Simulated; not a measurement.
The same calculation of Ba₂MgH₆, space group P-3m1 as a Python script and as an input file (unnamed code's Python interface).

`ba2mgh6.py`
```python
"""Band structure of Ba2MgH6."""

from pathlib import Path

import dft as az
import numpy as np


def main() -> None:
    lattice = az.Lattice.of(
        (5.71782, 0.0, 0.0),
        (-2.85891, 4.95178, 0.0),
        (0.0, 0.0, 4.53831),
    )
    sites = [
        ("Ba", (2 / 3, 1 / 3, 0.26704)),
        ("Ba", (1 / 3, 2 / 3, 0.73296)),
        ("Mg", (0.0, 0.0, 0.0)),
        ("H", (0.82963, 0.65927, 0.77533)),
        ("H", (0.82963, 0.17037, 0.77533)),
        ("H", (0.34073, 0.17037, 0.77533)),
        ("H", (0.17037, 0.34073, 0.22467)),
        ("H", (0.17037, 0.82963, 0.22467)),
        ("H", (0.65927, 0.82963, 0.22467)),
    ]
    crystal = az.Crystal(lattice=lattice)
    for symbol, position in sites:
        crystal = crystal.atom(symbol, position)

    # the path, as fractions of this cell reciprocal vectors
    path = [
        ("G", (0.0, 0.0, 0.0)),
        ("M", (0.5, 0.0, 0.0)),
        ("K", (0.33333, 0.33333, 0.0)),
        ("G", (0.0, 0.0, 0.0)),
        ("A", (0.0, 0.0, 0.5)),
        ("L", (0.5, 0.0, 0.5)),
    ]
    calc = (
        crystal.calculation()
        .occupations("cold", width=0.01)
        .kpoints(length=16)
        .band_structure([point for _, point in path], intervals=4)
        .populations()
    )
    result = calc.run(threads=1, backend="cpu")
    rep = result.report

    energy = rep["free_energy_ev"]
    print("Ba2MgH6: {:.6f} eV = {:.6f} Ry = {:.6f} Ha".format(energy, energy / 13.605693, energy / 27.211386))
    print("Fermi level {:.4f} eV, {} k-points, {} symmetry operations".format(rep["fermi_energy_ev"], rep["n_kpoints"], rep["n_symmetry_ops"]))

    files = Path(result.write_results("tables"))
    print((files / "populations.tsv").read_text())

    bands = result.band_structure()
    fermi = bands.fermi_energy_ev
    for spin, channel in enumerate(bands.channels):
        print("channel", spin, "- levels within 6 eV of the Fermi level")
        for i, (label, _) in enumerate(path):
            levels = channel.eigenvalues_ev[i * 4] - fermi
            print(f"  {label:3s}", " ".join(f"{e:7.3f}" for e in levels if abs(e) < 6))


if __name__ == "__main__":
    main()
```

```console
$ python ba2mgh6.py
DeckWarning: the atoms were moved onto the symmetric positions of the space group found under crystal.symmetry.tolerance 1.0e-5 (fractional; no operation is sought that the atoms, as they stand in a [...]
DeckWarning: basis.ecutwfc = 420 eV, auto-derived from the records' recommended cutoffs: set by Ba (normal level)
Ba2MgH6: -13922.215803 eV = -1023.263997 Ry = -511.631999 Ha
Fermi level 6.7849 eV, 10 k-points, 12 symmetry operations
# site	symbol	l	j	q
# orbitals = lowdin
# n_electrons = 36.000000
# spilling = 0.016962
0	Ba	0_5S	-	1.960807
0	Ba	0_6S	-	0.458868
0	Ba	1_5P	-	5.986346
1	Ba	0_5S	-	1.960807
1	Ba	0_6S	-	0.458868
1	Ba	1_5P	-	5.986346
2	Mg	0_2S	-	1.995607
2	Mg	0_3S	-	0.619293
2	Mg	1_2P	-	5.999885
3	H	0_1S	-	1.660424
4	H	0_1S	-	1.660424
5	H	0_1S	-	1.660424
6	H	0_1S	-	1.660424
7	H	0_1S	-	1.660424
8	H	0_1S	-	1.660424

channel 0 - levels within 6 eV of the Fermi level
  G    -3.663  -3.526  -3.526  -1.552  -1.552   1.462   2.571   2.571   4.015   4.015   4.088   4.272   4.772   4.772
  M    -5.128  -4.457  -3.409  -2.824  -1.974  -1.500   1.971   2.162   2.268   2.402   2.718   3.968   4.511   4.655   5.601
  K    -5.039  -3.951  -3.951  -2.353  -2.353  -1.680   1.496   2.525   2.748   2.748   3.408   3.408   3.986   3.986   4.769
  G    -3.663  -3.526  -3.526  -1.552  -1.552   1.462   2.571   2.571   4.015   4.015   4.088   4.272   4.772   4.772
  A    -5.015  -3.940  -3.485  -3.485  -2.910  -2.910   3.526   3.776   4.096   4.096   4.147   4.147   5.261   5.559   5.559
  L    -4.849  -3.750  -3.054  -2.984  -2.641  -2.290   1.870   1.898   2.562   2.593   4.910   4.995   5.340   5.425   5.568
```
(Warnings from the package without file and line, shortened.)

`input.yaml`:
```yaml
crystal:
  lattice:
    - [5.71782, 0.0, 0.0]
    - [-2.85891, 4.95178, 0.0]
    - [0.0, 0.0, 4.53831]
  atoms:
    - { symbol: Ba, position: [0.6666666666666666, 0.3333333333333333, 0.26704] }
    - { symbol: Ba, position: [0.3333333333333333, 0.6666666666666666, 0.73296] }
    - { symbol: Mg, position: [0.0, 0.0, 0.0] }
    - { symbol: H, position: [0.82963, 0.65927, 0.77533] }
    - { symbol: H, position: [0.82963, 0.17037, 0.77533] }
    - { symbol: H, position: [0.34073, 0.17037, 0.77533] }
    - { symbol: H, position: [0.17037, 0.34073, 0.22467] }
    - { symbol: H, position: [0.17037, 0.82963, 0.22467] }
    - { symbol: H, position: [0.65927, 0.82963, 0.22467] }
kpoints:
  mp_grid:
    grid: [3, 3, 4]
  band_path:
    path:
      - [0.0, 0.0, 0.0]
      - [0.5, 0.0, 0.0]
      - [0.33333, 0.33333, 0.0]
      - [0.0, 0.0, 0.0]
      - [0.0, 0.0, 0.5]
      - [0.5, 0.0, 0.5]
    npoints: 4
scf:
  occupations:
    method: cold
    width: 0.01
output:
  populations: true
```

Notes:
- Total energies depend on the potentials; only differences at equal settings carry meaning. A total without «per atom» is that of the cell as typed.
- The computed bands are complete only to about 4.5 eV above the Fermi level.
- Only differences from the Fermi energy are physical; the zero of the scale is a convention.
- In a crystal with a gap the Fermi level's place inside it depends on smearing and mesh.
- No functional is typed, so the default, PBE, holds.
- The structure comes from a database of computed cells and needn't be a stable or known phase.
- Gaps and levels are Kohn-Sham values on a finite set of k-points, without spin-orbit coupling.
- Cost: roughly 4 core-seconds.

(Lines on the test bed's own set-up are left out of the output.)
